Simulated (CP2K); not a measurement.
The system is HgF2.

```xyz
3
Lattice="3.9174 0.0000 0.0000 1.9587 3.3925 0.0000 1.9587 1.1308 3.1985" Properties=species:S:1:pos:R:3 pbc="T T T"
Hg    0.0000    0.0000    0.0000
F     5.8761    3.3925    2.3989
F     1.9587    1.1308    0.7996
```

Base run:

```yaml
Program: CP2K 2026.2
Functional: PBEsol
Potentials_or_basis: POTENTIAL_UZH Hg GTH-PBE-q12, F GTH-PBE-q7; TZVP-MOLOPT-PBE-GTH basis
Density_cutoff: 10204 eV
k_mesh: 8 × 8 × 8
Occupations: fermi-dirac, width 0.01 eV
Spin: no spin polarisation
```

Its results: band gap on the k mesh 0.68 eV, direct; pressure 1.8 GPa.

**Question.** The run is repeated on the same cell with these changes: functional from PBEsol to PBE; occupations from fermi-dirac, width 0.01 eV to fermi-dirac, width 0.05 eV. What comes out?

**Answer.** Band gap on the k mesh 0.88 eV, direct; pressure 6.8 GPa.

Caveats: spin-orbit coupling is left out, which moves the levels of the heavy elements; the basis of atomic orbitals isn't converged, which shifts pressures, moduli and gaps; the potentials were made for another functional, which shifts forces and pressure (some runs).

Wall-clock times with 3 atoms in the input: PBEsol band structure, 72 s; PBE band structure, 77 s. They ran on one thread of Arm Neoverse N1. Launch command: `OMP_NUM_THREADS=1 cp2k.psmp -i hgf2_bands.inp -o hgf2_bands.out`. The times give a sense of scale, and aren't a controlled comparison. The hosts were shared with other jobs, which can slow a run.
